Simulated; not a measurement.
TaC under changes of volume

One of the cells (10.985 Å³/atom); the others are scaled copies at fixed shape and fractional positions:

```
Ta C
1.0
     0.00000    2.22300    2.22300
     2.22300    0.00000    2.22300
     2.22300    2.22300    0.00000
Ta C
1 1
Direct
  0.00000 0.00000 0.00000
  0.50000 0.50000 0.50000
```

```yaml
Program: an electronic-structure code
Functional: BPBE
Potentials_or_basis: built-in PAW
Cutoff: "420 eV (not typed: the program's choice for these potentials)"
k_mesh: 10 × 10 × 10
Occupations: fermi-dirac, width 0.05 eV
Spin: no spin polarisation
```

```csv
volume (Å³/atom),energy over the lowest point (meV/atom),pressure (GPa)
10.326,80.03,31.4
10.546,43.36,22.3
10.766,18.57,14.1
10.985,4.46,6.7
11.205,0.00,0.0
11.425,?,?
11.645,16.43,-11.5
```

What does the run at 11.425 Å³/atom give?

Energy over the lowest point 4.29 meV/atom; pressure -6.1 GPa.

Worked out: A Birch-Murnaghan fit of order 3 (a polynomial in V^(-2/3)) to the other rows has its minimum at 11.20 Å³/atom with B0 = V·E''(V) = 324 GPa and B' = 4.1. It gives 4.25 meV/atom at 11.425 Å³/atom, against the run's 4.29, and -dE/dV = -6.1 GPa, against -6.1.

Energies are extrapolated to zero smearing.

Caveats: the PAW data sets come from PBE, with cores solved anew for the run's functional, which leaves a small shift of forces and pressure.

Run times: 7 timed runs behind this (BPBE single point; inputs of 2 atoms) took 0.61 to 0.64 s of wall time each (median 0.62 s), on 2 threads of Arm Neoverse V2. Launch command: `dft run input.yaml --threads 2 --pin off --max-ram 5120MiB --backend cpu --events-out ev --progress --plain --runs-dir out`. The hosts were shared, so the times are rough. The program was a development build.
